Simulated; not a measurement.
MnBr2:

```
Br Mn
1.0
     3.82000    0.00000    0.00000
    -1.91000    3.30822    0.00000
     0.00000    0.00000    6.19000
Br Mn
2 1
Direct
  0.66667 0.33333 0.75000
  0.33333 0.66667 0.25000
  0.00000 0.00000 0.00000
```

Base run:

| Property | Result |
| --- | --- |
| Program | unnamed code |
| Functional | PBEsol |
| Potentials or basis | built-in PAW |
| Cutoff | 420 eV (not typed: the program's choice for these potentials) |
| k mesh | 8 × 8 × 5 |
| Occupations | fermi-dirac, width 0.05 eV |
| Spin | collinear spin, ferromagnetic start |
| Starting moments | [0.0, 0.0, 4.0] μB |
| Hubbard terms | Mn d U = 2 eV |

Its results: band gap on the k mesh 2.40 eV, indirect (least direct gap 2.50 eV); pressure -0.5 GPa; net moment 5.00 μB per cell; site moments Br +0.08; Mn +4.49 μB; largest force 0.285 eV/Å.

The run is repeated on the same cell with these changes: hubbard terms from Mn d U = 2 eV to Mn d U = 5 eV. What comes out?

Band gap on the k mesh 3.24 eV, indirect (least direct gap 3.38 eV); pressure 0.8 GPa; net moment 5.00 μB per cell; site moments Br +0.04; Mn +4.57 μB; largest force 0.119 eV/Å.

Caveats: the magnetic or orbital state may not be the lowest; the cell's inner coordinates are idealised or old, which leaves forces on the atoms; this functional lacks dispersion, which binds the layers, so the pressure and a relaxed spacing across them are unreliable; the PAW data sets come from PBE, with cores solved anew for the run's functional, which leaves a small shift of forces and pressure.

Of two timed runs behind this (PBEsol+U band structure; inputs of 3 atoms), the shorter needed 13 s of wall time and the longer 16 s, on 2 threads of Arm Neoverse V1. Launch command: `dft run input.yaml --threads 2 --pin off --max-ram 5632MiB --backend cpu --events-out ev --progress --plain --runs-dir out`. The hosts were shared, and the program was a development build.
